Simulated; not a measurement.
Electric field gradients in PdSe₂O₅

The cell is a Materials Project structure (computed, not necessarily an observed phase), taken as it stands.

Space group C2/c (No. 15); a = 12.2748, b = 5.6874, c = 7.1467 Å, β = 106.89°.

| site | Wyckoff | site symmetry | x | y | z |
| --- | --- | --- | --- | --- | --- |
| Pd | 4a | -1 | 0.0000 | 0.0000 | 0.5000 |
| Se | 8f | 1 | 0.3621 | 0.0952 | 0.6831 |
| O7 | 8f | 1 | 0.3723 | 0.7269 | 0.3765 |
| O11 | 4e | 2 | 0.5000 | 0.0438 | 0.2500 |
| O13 | 8f | 1 | 0.3724 | 0.2719 | 0.4973 |

One atom of each set is listed; the run and its k-mesh use a cell of 16 atoms with edges of 6.76, 6.76, 7.15 Å.

The numbers come from a DFT calculation (PBEsol, plane waves and PAW, scalar-relativistic, 420 eV cutoff, Γ-centred 4×4×3 k-points, Fermi–Dirac smearing 0.02 eV).

Conventions: |V_zz| ≥ |V_yy| ≥ |V_xx|, η = (V_xx − V_yy)/V_zz, C_Q = eQV_zz/h. ν_Q = 3|C_Q|/[2I(2I − 1)].

Pd-105: I = 5/2, Q = 660.0 mb; 17O: I = 5/2, Q = -25.58 mb. Nuclear quadrupole moments: year-2017 set (Pyykkö).

Q: Give the quadrupolar parameters of the distinct sites.

A: 

```csv
site,atoms,first shell,C_Q (MHz),η,ν_Q (MHz)
Pd,2,4 O at 2.02–2.03 Å; also 2 O at 3.15 Å,-375,0.02,56.2
O7,4,"1 Se at 1.69 Å, 1 Pd at 2.02 Å, angle 127°",-8.11,0.58,1.22
O11,2,"2 Se at 1.80 Å, angle 128°; also 2 Pd at 3.15 Å",-10.0,0.66,1.50
O13,4,"1 Se at 1.70 Å, 1 Pd at 2.03 Å, angle 127°",-8.05,0.63,1.21
```

At O7 and O13 V_zz points along the shorter of its two bonds, to Se (within 12°) in each case. At O11 V_zz runs parallel to the line that joins its two neighbours (within 1°).

Se has no stable isotope with a ground-state quadrupole moment in the table, so these sites are left out.

The largest force is 0.4 eV/Å, so the atoms aren't at the calculated equilibrium and relaxing them would move these values. Without spin–orbit coupling (the program notes it for Pd) the gradients can shift by some per cent, and by up to a factor of two, as the program warns.

The run behind this (16 atoms in its input) took 40 s (wall time) on one thread of Arm Neoverse V1. The command was `dft run input.yaml --threads 1 --pin off --max-ram 2560MiB --backend cpu --events-out ev --progress --plain --runs-dir out`. The host was shared with other jobs. The program was a development build.
